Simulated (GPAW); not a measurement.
GaN:

```
Ga N
1.0
     0.00000    2.13524    2.13524
     2.13524    0.00000    2.13524
     2.13524    2.13524    0.00000
Ga N
1 1
Direct
  0.00000 0.00000 0.00000
  0.50000 0.50000 0.50000
```

Measurements of this composition are mostly on another form, of space group No. 186.

| Quantity | Value |
| --- | --- |
| Program | GPAW 26.7.0 |
| Task | relaxation of cell and atoms |
| Functional | BLYP |
| Potentials or basis | PAW data sets generated in the run's folder for this functional |
| Cutoff | 800 eV |
| Basis | pw |
| k mesh | 11 × 11 × 11 |
| Occupations | fermi-dirac, width 0.05 eV |
| Spin | no spin polarisation |

At the start: pressure 9.3 GPa; volume 9.74 Å³/atom.

**Question.** Where does the relaxation end?

**Answer.** Over 4 steps the energy falls by 13.2 meV/atom and the volume is 10.16 Å³/atom (+4.3 %); space group Fm-3m (No. 225, to 0.05 Å).

Step by step:
| step | energy change (eV) | largest force (eV/Å) | pressure (GPa) | volume (Å³) |
| --- | --- | --- | --- | --- |
| 1 | 0.0000 | 0.0000 | 9.33 | 19.47 |
| 2 | -0.0125 | 0.0000 | 6.43 | 19.71 |
| 3 | -0.0262 | 0.0000 | 0.46 | 20.27 |
| 4 | -0.0265 | 0.0000 | 0.03 | 20.31 |

Final structure:
```xyz
2
Lattice="0.0000 2.1657 2.1657 2.1657 0.0000 2.1657 2.1657 2.1657 0.0000" Properties=species:S:1:pos:R:3 pbc="T T T"
Ga    0.0000    0.0000    0.0000
N     2.1657    2.1657    2.1657
```

Caveat: the data sets keep Ga 3d, Li 1s and Be 1s frozen, and some such compounds lay over 1.5 % in volume off other programs; the real-space grid changes only in steps as the cell moves.

Cost: the BLYP cell relaxation behind this (2 atoms in its input) took 27 s (wall time) on one thread of Arm Neoverse V2. The host was shared with other jobs.
